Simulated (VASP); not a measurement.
Crystal: BPO4.

```xyz
6
Lattice="-2.1660 2.1660 3.3200 2.1660 -2.1660 3.3200 2.1660 2.1660 -3.3200" Properties=species:S:1:pos:R:3 pbc="T T T"
P     0.0000    0.0000    0.0000
O     3.2057    0.5978   -0.8698
O     1.5682    1.0397    4.1898
O    -1.0397    1.5682    2.4502
O     0.5978    1.1263    0.8698
B     0.0000    2.1660    1.6600
```

| Property | Result |
| --- | --- |
| Program | VASP 6.6.1 |
| Task | relaxation of cell and atoms |
| Functional | PBEsol |
| Dispersion | D4 |
| Potentials or basis | VASP PAW PBE potentials, release 64 (P, O, B) |
| Cutoff | 600 eV |
| k mesh | 9 × 9 × 9 |
| Occupations | fermi-dirac, width 0.05 eV |
| Spin | no spin polarisation |

At the start: pressure 2.9 GPa; volume 10.38 Å³/atom.

**Question.** Where does the relaxation end?

**Answer.** Over 14 steps the energy falls by 12.0 meV/atom and the volume is 10.45 Å³/atom (+0.7 %); space group I-4 (No. 82, to 0.05 Å).

The path:
| step | energy change (eV) | largest force (eV/Å) | pressure (GPa) | volume (Å³) |
| --- | --- | --- | --- | --- |
| 1 | 0.0000 | 1.3774 | 2.87 | 62.30 |
| 2 | 0.2008 | 3.0134 | 0.85 | 64.00 |
| 3 | -0.0624 | 0.2781 | 1.52 | 62.84 |
| 4 | -0.0625 | 0.2668 | 1.52 | 62.83 |
| 5 | -0.0641 | 0.2190 | -2.43 | 63.69 |
| 6 | -0.0677 | 0.1300 | -0.71 | 63.30 |
| 7 | -0.0705 | 0.0604 | -0.43 | 63.16 |
| 8 | -0.0712 | 0.0800 | -0.24 | 63.05 |
| 9 | -0.0710 | 0.1374 | -0.05 | 62.88 |
| 10 | -0.0715 | 0.0298 | -0.18 | 62.97 |
| 11 | -0.0716 | 0.0361 | 0.10 | 62.86 |
| 12 | -0.0717 | 0.0412 | 0.18 | 62.81 |
| 13 | -0.0718 | 0.0339 | 0.11 | 62.79 |
| 14 | -0.0721 | 0.0116 | -0.07 | 62.72 |

Final structure:
```yaml
crystal:
  lattice:
    - [-2.17098, 2.17098, 3.32705]
    - [2.17098, -2.17098, 3.32705]
    - [2.17098, 2.17098, -3.32705]
  atoms:
    - { symbol: P, position: [0.00000, 0.00000, 0.00000] }
    - { symbol: O, position: [0.01496, 0.61368, 0.88257] }
    - { symbol: O, position: [0.86761, 0.98504, 0.59872] }
    - { symbol: O, position: [0.73111, 0.13239, 0.11743] }
    - { symbol: O, position: [0.38632, 0.26889, 0.40128] }
    - { symbol: B, position: [0.75000, 0.25000, 0.50000] }
```

Caveat: the PAW data sets were made with another functional, which shifts forces and pressure a little.

Cost: the PBEsol+D4 cell relaxation behind this (6 atoms in its input) took 28 min of wall time on one MPI rank of AMD EPYC 7R43 (Zen 3). Command: `mpirun -np 1 vasp_std > vasp.out`. The host was shared, so the time is rough.
